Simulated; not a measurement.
GaAs (P6_3mc) from a database of computed structures was relaxed with 3 functionals in a plane-wave code, cell and atoms free, the symmetry of the start kept (meshes: PBE 6×6×4, r2SCAN 6×6×4, PBEsol 6×6×4). Calculated for a static, non-magnetic cell.

The r2SCAN result:
```
Ga As
1.0
     3.99491    0.00000    0.00000
    -1.99745    3.45969    0.00000
     0.00000    0.00000    6.58303
Ga As
2 2
Direct
  0.33333 0.66667 0.00005
  0.66667 0.33333 0.50005
  0.33333 0.66667 0.37395
  0.66667 0.33333 0.87395
```

The symmetry is P6_3mc (No. 186, hexagonal); a = 3.995 Å, c = 6.583 Å in the conventional setting, 22.75 Å³ an atom. Ga is surrounded by 4 As at 2.45–2.46 Å; As is surrounded by 4 Ga at 2.45–2.46 Å.

(1) Order the functionals by the relaxed volume, smallest first.
A. PBEsol
B. PBE
C. r2SCAN

(2) How does the cell change with PBE?

(3) How does the cell change with PBEsol?

(4) Held at the r2SCAN cell, what mean stress does PBE find, and does its sign point to its own minimum?

Answers

(1) A (22.63 Å³/atom), C (22.75 Å³/atom), B (23.68 Å³/atom).

(2) a = 4.050 Å, c = 6.669 Å; the volume differs by +4.1 % from r2SCAN's. Ga is surrounded by 4 As at 2.48–2.50 Å; As is surrounded by 4 Ga at 2.48–2.50 Å.

(3) a = 3.989 Å, c = 6.569 Å; the volume differs by -0.5 % from r2SCAN's. Around Ga lie 4 As at 2.45–2.46 Å; around As lie 4 Ga at 2.45–2.46 Å.

(4) Yes. PBE +2.74 GPa, and its relaxed volume is +4.1 % from r2SCAN's. Compression counts positive, so a positive stress asks for a larger cell.

Wall times with 4 atoms in the input: PBEsol relaxation, 16 s; PBE relaxation, 21 s; PBE band structure, 23 s; r2SCAN relaxation, 47 s. They ran on 2 threads of Arm Neoverse N1. Launch command: `dft run input.yaml --threads 2 --pin off --max-ram 2211MiB --backend cpu --events-out ev --progress --plain --runs-dir out`. Each time covers all that its run computed. The hosts were shared, and the program was a development build.
